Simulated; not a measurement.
# NaCoO2: first runs of a series

What state does NaCoO2 reach in the cell shown? Runs: free moments from the typed start. Methods of the runs shown: PAW.

Method: DFT, PBE, PAW with the program's default frozen-core files, scalar-relativistic.

## Step 1: The system as given

Symmetry: R-3m, No. 166, trigonal system. The conventional cell has a = 2.881 Å, b = 2.881 Å, c = 15.440 Å, α = 90.00°, β = 90.00°, γ = 120.00°. Na (site symmetry -3m) is surrounded by 6 O at 2.30 Å. Co (site symmetry -3m) is surrounded by 6 O at 1.93 Å. O (site symmetry 3m) has 3 Co at 1.93 Å and 3 Na at 2.30 Å as nearest neighbours.

As a file:

```cif
data_structure
_symmetry_space_group_name_H-M 'R-3m:H'
_symmetry_Int_Tables_number 166
_cell_length_a 2.8814
_cell_length_b 2.8814
_cell_length_c 15.4400
_cell_angle_alpha 90.000
_cell_angle_beta 90.000
_cell_angle_gamma 120.000
_cell_volume 111.01
loop_
_atom_site_label
_atom_site_type_symbol
_atom_site_symmetry_multiplicity
_atom_site_Wyckoff_symbol
_atom_site_fract_x
_atom_site_fract_y
_atom_site_fract_z
_atom_site_occupancy
Na1 Na 3 a 0.00000 0.00000 0.00000 1
Co1 Co 3 b 0.66667 0.33333 0.83333 1
O1 O 6 c 0.33333 0.66667 0.89726 1
```

The file gives the conventional cell by its symmetry; the runs use the cell typed in the input.

Atoms are numbered in the order of the input: Na1, Co2, O3, O4.

## Step 2: Free moments from the typed start, PAW

input.yaml reads:

```yaml
crystal:
  lattice:
    - [1.4406845822, 0.8317796313, 5.146655142]
    - [-1.4406845822, 0.8317796313, 5.146655142]
    - [0.0, -1.6635592627, 5.146655142]
  atoms:
    - { symbol: Na, position: [0.0, 0.0, 0.0] }
    - { symbol: Co, position: [0.5, 0.5, 0.5], spin: 2.0 }
    - { symbol: O, position: [0.23059294, 0.23059294, 0.23059294] }
    - { symbol: O, position: [0.76940706, 0.76940706, 0.76940706] }
magnetization:
  spin_polarized: true
kpoints:
  mp_grid: { grid: [10, 10, 10] }
scf:
  occupations: { method: fermi_dirac, width: 0.03 }
  lower_state_search: "off"
hamiltonian:
  xc: pbe
  pseudopotentials: { kind: paw }
output:
  forces: true
  stress: true
  eigenvalues: true
```

Started as:

```
$ dft run input.yaml --threads 2 --pin off --max-ram 6144MiB --backend cpu --events-out ev --progress --plain --runs-dir out
```

The log of the run:

```text
basis.fft_grid_basis auto: the FFT boxes are laid along the combinations [[1, 0, -1], [0, 1, -1], [0, 0, 1]] of the cell's own vectors, 2.881, 2.881 and 5.409 Å long. The dense box has 20×20×40 points. Along the cell's own vectors, as sized, it would have 40×40×40, 4.00 times as many. Of the 12 symmetry operations that the crystal satisfies within crystal.symmetry.tolerance (time reversal apart; of a slab, those that keep its plane) the dense box along the cell's own vectors carries 12, and the one as laid loses 8 of those. basis.fft_grid_basis: typed keeps the cell's own vectors: state it where this run's energies or levels are differenced outside the engine with another run's, or held beside a run that keeps those vectors.
Engine: dft
Pseudopotentials: kind: paw
Pseudopotential: Na, paw, valence charge 9, recommended cutoff 420 eV (normal)
Pseudopotential: Co, paw, valence charge 17, recommended cutoff 420 eV (normal)
Pseudopotential: O, paw, valence charge 6, recommended cutoff 420 eV (normal)
Functional definition: PBE
  parameter kappa = 0.804
  parameter beta = 0.06672455060314922
  exchange = pbe_x(kappa = kappa, mu = beta*pi^2/3)
  correlation = pbe_c(beta = beta)
Crystal: 4 atoms, lattice volume = 37.004 Å³
Basis set: ecut = 420 eV, 701 PW (Γ), FFT grids on a1−a3, a2−a3, a3, exchange–correlation on 40×40×80 points (8 copies of the dense FFT grid, shifted against one another)
Bands: 24, of which v1, the nominal top of the filled ones, is band 19 counted from 1 (18 counted from 0)
Symmetry: 12 space group operations
Space group: R-3m (ITA 166), of the structure as read, at distance tolerance 3.3e-5 Å
Magnetic group: BNS 166.97 (UNI 1327), of the structure as read, at distance tolerance 3.3e-5 Å
k-points: 116 of 1000
Non-local potential: Na, projectors of the file, l = 0: 3, l = 1: 2, l = 2: 1
Non-local potential: Co, projectors of the file, l = 0: 3, l = 1: 2, l = 2: 3, l = 3: 1
Non-local potential: O, projectors of the file, l = 0: 2, l = 1: 2, l = 2: 1
PAW form: soft (Blöchl's): semilocal exchange-correlation on the pseudo side does not see the compensation charge
PAW one-centre angular grid: Na, 110 points (default); XC on 64 Gauss nodes
PAW one-centre angular grid: Co, 590 points (default); XC on 64 Gauss nodes
PAW one-centre angular grid: O, 110 points (default); XC on 64 Gauss nodes
Initial density: superposition of atomic densities (chi_scale 0.1, normalization cell, long waves kept (reshape's long-wave potential 0.11 eV rms))
Starting moments: Σ|m| = 2 μB on 1 of 4 sites
Initial wavefunctions: pseudopotential atomic-orbital guess
Functional: x = pbe(κ = 0.804, μ = 0.2195149727645171), c = pbe(β = 0.06672455060314922)
SCF iter   1: F=—  HF=-7749.868150 eV  |F-HF|=—  |Δ(HF+E_count)|=         —  Δρ=2.48e-1 (↑8.44e-2 ↓2.48e-1)  dr2=2.30e1  dr2_m=4.51e0  M=0.030 μB ∫|m|=0.700 μB  β_m=0.30  ethr=3.10e-3  ⟨swp⟩=5.1  Hψ=21613  notcnv=0
preconditioner: auto → Kerker (q_TF=auto, 2.740 Å⁻¹)  [metal: Δε(μ)=0.018 eV  Ē_g=16.454 eV  σ=0.030 eV  W_gap=0.15  n_scr=16 (ndim 8)  ℏωp=32.3 eV  f_vac=0.000  D(μ)=0.46/eV (n_scr^D=2)]
spin=Collinear: Kerker preconditioning applied to the charge; magnetization (m = ρ↑ − ρ↓) channel mixes plain (no charge-response kernel on spin).
SCF iter   2: F=—  HF=-7747.694539 eV  |F-HF|=—  |Δ(HF+E_count)|=    2.17e0  Δρ=1.40e-1 (↑1.40e-1 ↓7.19e-2)  dr2=2.52e0  dr2_m=2.85e0  M=0.069 μB ∫|m|=0.437 μB  β_m=0.30  ethr=3.10e-3  ⟨swp⟩=3.0  Hψ=13721  notcnv=0  defer=141
SCF iter   3: F=—  HF=-7747.552507 eV  |F-HF|=—  |Δ(HF+E_count)|=   1.42e-1  Δρ=8.39e-2 (↑8.39e-2 ↓7.15e-2)  dr2=6.68e-1  dr2_m=1.68e0  M=0.001 μB ∫|m|=0.371 μB  β_m=0.30  ethr=3.10e-3  ⟨swp⟩=2.1  Hψ=9177  notcnv=0  defer=122
SCF iter   4: F=—  HF=-7747.606339 eV  |F-HF|=—  |Δ(HF+E_count)|=   5.38e-2  Δρ=5.74e-2 (↑4.71e-2 ↓5.74e-2)  dr2=8.71e-2  dr2_m=9.01e-1  M=0.000 μB ∫|m|=0.318 μB  β_m=0.30  ethr=1.76e-3  ⟨swp⟩=2.3  Hψ=11374  notcnv=0  defer=122
SCF iter   5: F=—  HF=-7747.647464 eV  |F-HF|=—  |Δ(HF+E_count)|=   4.11e-2  Δρ=5.36e-2 (↑5.36e-2 ↓2.69e-2)  dr2=2.87e-1  dr2_m=5.39e-1  M=0.000 μB ∫|m|=0.239 μB  β_m=0.30  ethr=2.29e-4  ⟨swp⟩=3.0  Hψ=11664  notcnv=0  defer=128
SCF iter   6: F=—  HF=-7747.642248 eV  |F-HF|=—  |Δ(HF+E_count)|=   5.22e-3  Δρ=3.05e-2 (↑3.05e-2 ↓2.91e-2)  dr2=2.03e-2  dr2_m=2.97e-1  M=0.000 μB ∫|m|=0.204 μB  β_m=0.30  ethr=2.29e-4  ⟨swp⟩=2.5  Hψ=10479  notcnv=0  defer=139
SCF iter   7: F=—  HF=-7747.664778 eV  |F-HF|=—  |Δ(HF+E_count)|=   2.25e-2  Δρ=3.01e-2 (↑1.50e-2 ↓3.01e-2)  dr2=5.99e-2  dr2_m=1.69e-1  M=0.000 μB ∫|m|=0.171 μB  β_m=0.30  ethr=5.33e-5  ⟨swp⟩=2.8  Hψ=10529  notcnv=0  defer=144
Mixer restart at iter 7: flushing history
spin-set hold released at iteration 7 (site moments contracting): the magnetisation degrees of freedom join the quasi-Newton model from the next iteration; the mixer history was flushed
SCF iter   8: F=—  HF=-7747.671970 eV  |F-HF|=—  |Δ(HF+E_count)|=   7.19e-3  Δρ=1.81e-2 (↑1.66e-2 ↓1.81e-2)  dr2=1.57e-3  dr2_m=1.02e-1  M=0.000 μB ∫|m|=0.137 μB  β_m=0.62  ethr=5.33e-5  ⟨swp⟩=2.1  Hψ=8912  notcnv=0  defer=147
SCF iter   9: F=—  HF=-7747.707547 eV  |F-HF|=—  |Δ(HF+E_count)|=   3.56e-2  Δρ=1.88e-2 (↑6.97e-3 ↓1.88e-2)  dr2=1.60e-1  dr2_m=1.23e-2  M=0.000 μB ∫|m|=0.067 μB  β_m=0.62  ethr=4.13e-6  ⟨swp⟩=2.7  Hψ=12491  notcnv=0  defer=157
SCF iter  10: F=—  HF=-7747.689016 eV  |F-HF|=—  |Δ(HF+E_count)|=   1.85e-2  Δρ=2.23e-3 (↑2.23e-3 ↓1.19e-3)  dr2=1.96e-3  dr2_m=4.16e-4  M=0.000 μB ∫|m|=0.021 μB  β_m=0.81  ethr=4.13e-6  ⟨swp⟩=2.7  Hψ=13010  notcnv=0  defer=160
SCF iter  11: F=—  HF=-7747.689285 eV  |F-HF|=—  |Δ(HF+E_count)|=   2.69e-4  Δρ=1.05e-3 (↑1.05e-3 ↓3.64e-4)  dr2=5.75e-4  dr2_m=6.80e-5  M=0.000 μB ∫|m|=0.009 μB  β_m=0.90  ethr=4.13e-6  ⟨swp⟩=1.8  Hψ=7393  notcnv=0  defer=160
SCF iter  12: F=—  HF=-7747.689267 eV  |F-HF|=—  |Δ(HF+E_count)|=   1.78e-5  Δρ=1.42e-4 (↑1.22e-4 ↓1.42e-4)  dr2=2.98e-5  dr2_m=4.83e-7  M=0.000 μB ∫|m|=0.001 μB  β_m=0.95  ethr=1.51e-6  ⟨swp⟩=1.9  Hψ=6099  notcnv=0  defer=160
SCF iter  13: F=—  HF=-7747.689305 eV  |F-HF|=—  |Δ(HF+E_count)|=   3.80e-5  Δρ=9.67e-5 (↑8.24e-5 ↓9.67e-5)  dr2=1.11e-5  dr2_m=5.99e-8  M=0.000 μB ∫|m|=0.000 μB  β_m=0.93  ethr=7.85e-8  ⟨swp⟩=2.8  Hψ=9888  notcnv=0  defer=160
SCF iter  14: F=—  HF=-7747.689303 eV  |F-HF|=—  |Δ(HF+E_count)|=   2.51e-6  Δρ=7.75e-5 (↑6.03e-5 ↓7.75e-5)  dr2=6.19e-6  dr2_m=4.77e-8  M=-0.000 μB ∫|m|=0.000 μB  β_m=0.97  ethr=2.92e-8  ⟨swp⟩=3.0  Hψ=9502  notcnv=0  defer=160
SCF iter  15: F=—  HF=-7747.689303 eV  |F-HF|=—  |Δ(HF+E_count)|=   2.84e-8  Δρ=7.58e-5 (↑5.85e-5 ↓7.58e-5)  dr2=5.40e-6  dr2_m=2.89e-8  M=-0.000 μB ∫|m|=0.000 μB  β_m=0.95  ethr=1.63e-8  ⟨swp⟩=1.0  Hψ=5391  notcnv=0  defer=160
iter 16 did not close the SCF: its close was put off for a magnetic moment that had not settled (scf_convergence_deferred on its scf_iter line)
SCF iter  16: F=-7747.689302 eV  HF=-7747.689302 eV  |F-HF|=6.58e-8  |Δ(HF+E_count)|=   7.27e-7  Δρ=7.61e-6 (↑7.34e-6 ↓7.61e-6)  dr2=6.33e-8  dr2_m=1.26e-9  M=0.000 μB ∫|m|=0.000 μB  β_m=0.83  ethr=2.63e-10  ⟨swp⟩=7.2  Hψ=24766  notcnv=0
iter 17 did not close the SCF: its close was put off for a magnetic moment that had not settled (scf_convergence_deferred on its scf_iter line)
SCF iter  17: F=-7747.689302 eV  HF=-7747.689302 eV  |F-HF|=1.06e-10  |Δ(HF+E_count)|=   1.28e-8  Δρ=1.38e-6 (↑1.02e-6 ↓1.38e-6)  dr2=3.71e-10  dr2_m=3.60e-10  M=0.000 μB ∫|m|=0.000 μB  β_m=0.86  ethr=1.67e-10  ⟨swp⟩=2.0  Hψ=18154  notcnv=0
iter 18 did not close the SCF: its close was put off for a magnetic moment that had not settled (scf_convergence_deferred on its scf_iter line)
SCF iter  18: F=-7747.689302 eV  HF=-7747.689302 eV  |F-HF|=5.82e-11  |Δ(HF+E_count)|=  3.67e-10  Δρ=4.52e-7 (↑4.51e-7 ↓4.52e-7)  dr2=4.46e-11  dr2_m=5.50e-11  M=0.000 μB ∫|m|=0.000 μB  β_m=0.93  ethr=1.00e-12  ⟨swp⟩=1.0  Hψ=15067  notcnv=0
SCF iter  19: F=-7747.689302 eV  HF=-7747.689302 eV  |F-HF|=1.82e-12  |Δ(HF+E_count)|=  9.46e-11  Δρ=1.10e-7 (↑1.10e-7 ↓1.09e-7)  dr2=2.68e-12  dr2_m=3.24e-12  M=0.000 μB ∫|m|=0.000 μB  ethr=1.00e-12  ⟨swp⟩=1.0  Hψ=13124  notcnv=0
WARN: the starting moments were not kept: the SCF closed with an absolute magnetisation of 2.0e-6 μB, where they sum to 2 μB in size (1 site). That is at most 0.1 of that sum. Measured as dr2_m measures the in/out step, that magnetisation stands 4.1e-12 eV from none, at or under the dr2_threshold of 1.0e-7 eV: it is no larger than a step whose dr2_m would equal this threshold. The system may hold no moment; this SCF shows only that its start led to no more than that. To try another start: raise the starting moments (crystal.atoms[].spin, magnetization.per_species, magnetization.initial_magnetization, or on a non-collinear deck that types none of these the spinor_matrix: blocks that start its atoms; where the total moment is fixed, keep their sum and leave initial_magnetization as it is; typed ones take the place of any that the run laid by itself, positive ones on a crystal's lanthanoids without a Hubbard term where scf.initial_density.shell_occupations: [] is typed) or, if the notice of its spin-set hold's release reads "site moments contracting" or "site moments show no strong build", lengthen the hold (scf.mixing.spin_hold: { on: { confirm: 4 } }). Each may lead to a state that holds a moment. A second SCF, from the converged charge density, with the starting moments and any scf.initial_density.shell_occupations laid on it anew, would have followed, and was not run: the deck does not ask for one (magnetization.retry_lost_moments is false, the default). To let it run, set magnetization.retry_lost_moments: true and run the deck again, where that key's refused combinations let it; where memory then withholds it, that run's warning says so.
SCF 1 converged in 19 iterations: F = -7747.689302 eV  dr2 = 2.68e-12
SCF converged after 19 iterations
Magnetization: 0.0000 μB (19.0000 up, 19.0000 down)
Absolute magnetization: 0.0000 μB (∫|ρ↑−ρ↓|, with the PAW one-centre terms)
Spin contamination: 0.0000 ħ² per cell (⟨S²⟩ above its minimum at these occupations)
Per-site moments (μB) at R_I (Å): [(6.669644274895609e-9, 0.9481941166988078), (1.4298597192363359e-7, 0.7979115799089852), (-1.1453042545242464e-7, 0.7979115799089856), (-1.1453042545636937e-7, 0.7979115799089852)]
Free energy (F): -7747.689302 eV
Harris-Foulkes:  -7747.689302 eV  (|F-HF|=1.82e-12)
Internal energy: -7747.689302 eV  (E = F + TS)
E sigma→0 (E₀):  -7747.689302 eV
Fermi energy:    11.670195 eV
--- Per-component energies (eV) ---
  E_band       = -492.745507
  E_kinetic    = 924.327073
  E_local      = -5383.448374  (includes V_loc(G=0)·N_el)
  E_nonlocal   = 666.191638
  E_hartree    = 2168.799620
  E_xc         = -346.181863
  E_vxc        = -444.543158  (∫ρ·V_xc dr)
  E_paw        = -2091.258479  (= ΣΔE_a)
  E_vpaw       = -592.876777  (= ΣTr[D̂ρ^β])
  E_aug_tail   = 0.004798  (compensation charges beyond the density's cutoff)
  E_ewald      = -3686.123714
  E_smearing   = -0.000000  (= −TS)
  E_closure    = 0.000000  (closes the sum)
  Σ components = -7747.689302   (vs F -7747.689302, Δ=0.00e0)
--- Forces (eV/Å), atoms counted from 1 ---
  atom   1  Na    -0.00000000     0.00000000     0.00000000
  atom   2  Co    -0.00000000     0.00000000     0.00000000
  atom   3  O     -0.00000000     0.00000000    -0.05523727
  atom   4  O      0.00000000    -0.00000000     0.05523727
  max |Σ_I F_I| component: 4.63e-18 eV/Å
--- Stress (GPa, compression-positive) ---
        7.308021       0.000000       0.000000
        0.000000       7.308021       0.000000
        0.000000       0.000000       4.569920
  P = ⅓ Tr σ = 6.3953 GPa (63.953 kbar)
--- Band table (eV; the first three rows and the last of 232) ---
  k-point 0 ↑: bands = ["-83.9155", "-47.2180", "-47.2180", "-47.1081", "-40.1180", "-12.1371", "-11.9207", "-11.9207", "-8.8691", "-6.9409", "4.3667", "5.8708", "5.8708", "8.6842", "8.9493", "8.9493", "9.9541", "9.9541", "10.9126", "13.1873", "13.1873", "15.1206", "19.2626", "21.3260"]
  k-point 1 ↑: bands = ["-83.9150", "-47.2237", "-47.2193", "-47.1072", "-40.1144", "-12.1223", "-11.9606", "-11.9275", "-8.7442", "-6.9510", "4.5285", "5.7120", "5.9294", "8.2298", "8.6147", "8.7874", "10.1350", "10.2336", "10.9547", "12.9213", "13.1279", "15.5689", "19.6909", "21.5151"]
  k-point 2 ↑: bands = ["-83.9136", "-47.2385", "-47.2229", "-47.1049", "-40.1047", "-12.0844", "-12.0587", "-11.9453", "-8.4095", "-6.9755", "4.9408", "5.4199", "6.0798", "6.9609", "8.0969", "8.8339", "10.2384", "10.5698", "11.0166", "12.4511", "13.0264", "16.6341", "20.4807", "22.0585"]
  k-point 115 ↓: bands = ["-83.9156", "-47.2180", "-47.2180", "-47.1081", "-40.1180", "-12.1834", "-11.9207", "-11.9207", "-8.5736", "-7.2503", "5.1332", "5.8945", "5.8945", "7.3775", "8.8855", "8.8855", "9.9577", "9.9577", "11.0362", "13.2335", "13.2335", "16.8864", "18.2006", "20.6365"]
```

Run time: 14 s. Hardware: 2 threads of Arm Neoverse V1, shared host; peak memory 0.42 GiB.

In short: total moment 0.00 μB; site moments Na1 0.00, Co2 0.00, O3 0.00, O4 0.00 μB; pressure 6.40 GPa; gap on the k mesh 1.03 eV.

## Step 3: Outcome

```
                               quantity                                                   value
free moments from the typed start (PAW)  pressure 6.40 GPa; largest moment 0.00 μB; gap 1.03 eV
```

What this shows: This start lost its moments, so the planned magnetic runs were dropped; another start might keep them. A gap opens: 1.03 eV on the k mesh. It is the Kohn-Sham gap of a semilocal functional, which mostly lies below the gap found in experiment.
